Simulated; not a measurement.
What does this script print? It uses the DFT code, driven from Python.

The script reads `ba2pb.vasp`:
```text
Ba2Pb
1.0
   8.90100294    0.00000000    0.00000000
   0.00000000    5.75521062    0.00000000
   0.00000000    0.00000000   10.74270703
Ba Pb
8 4
Direct
   0.01943755    0.25000000    0.32132223
   0.98056245    0.75000000    0.67867777
   0.51943755    0.25000000    0.17867777
   0.48056245    0.75000000    0.82132223
   0.34573511    0.75000000    0.42050024
   0.65426489    0.25000000    0.57949976
   0.84573511    0.75000000    0.07949976
   0.15426489    0.25000000    0.92050024
   0.24868871    0.25000000    0.60132313
   0.75131129    0.75000000    0.39867687
   0.74868871    0.25000000    0.89867687
   0.25131129    0.75000000    0.10132313
```

Script `run_plan.py`:
```python
import dft as az
from ase.io import read


def main() -> None:
    atoms = read("ba2pb.vasp", format="vasp")
    crystal = az.Crystal.from_ase(atoms)

    base = (
        crystal.calculation()
        .mixing("broyden", preconditioner="kerker")
        .functional("PBEsol")
        .kpoints(4, 5, 3, shift=0.5)
        .scf(tolerance=1e-08, max_iterations=200, self_checks="low")
        .occupations("Marzari-Vanderbilt", width=0.2)
    )
    session = base.session()
    print("features:", ", ".join(session.active_features))
    print("SCF threshold (eV):", session.dr2_threshold)
    planned = session.plan(dry_run=True)
    told = planned.describe()
    for name in ("ecut_ev", "ecutrho_ev", "n_bands", "nominal_top_band", "n_pw_range", "fft_dense", "fft_smooth", "n_sym_ops", "cell_volume_ang3"):
        print(f"{name:18s} {told[name]}")
    for notice in planned.prep()["deck_notices"]:
        print("resolved:", notice["kind"])


if __name__ == "__main__":
    main()
```

`python run_plan.py` gives:
```text
DeckWarning: basis.ecutwfc = 420 eV, auto-derived from the records' recommended cutoffs: set by Ba (normal level)
features: AnyPaw, Paw, PbeFamilyXc, ShiftedKMesh, FractionalOccupations, ColdSmearing
SCF threshold (eV): 1e-08
ecut_ev            420.0
ecutrho_ev         1680.0
n_bands            80
nominal_top_band   68
n_pw_range         [10738, 10774]
fft_dense          [60, 40, 72]
fft_smooth         [60, 40, 72]
n_sym_ops          8
cell_volume_ang3   550.3182284324002
resolved: cutoff_auto_derived
resolved: cutoff_auto_derived
resolved: n_bands_auto_derived
resolved: check_enabled
```
(Warnings from the package without file and line.)

The structure comes from a database and needn't be a stable phase.

Time and hardware: the run behind this (12 atoms in its input) took 0.9 s of wall time on one thread of Intel Xeon 6975P-C (Granite Rapids). The host was shared, and the program was a development build.
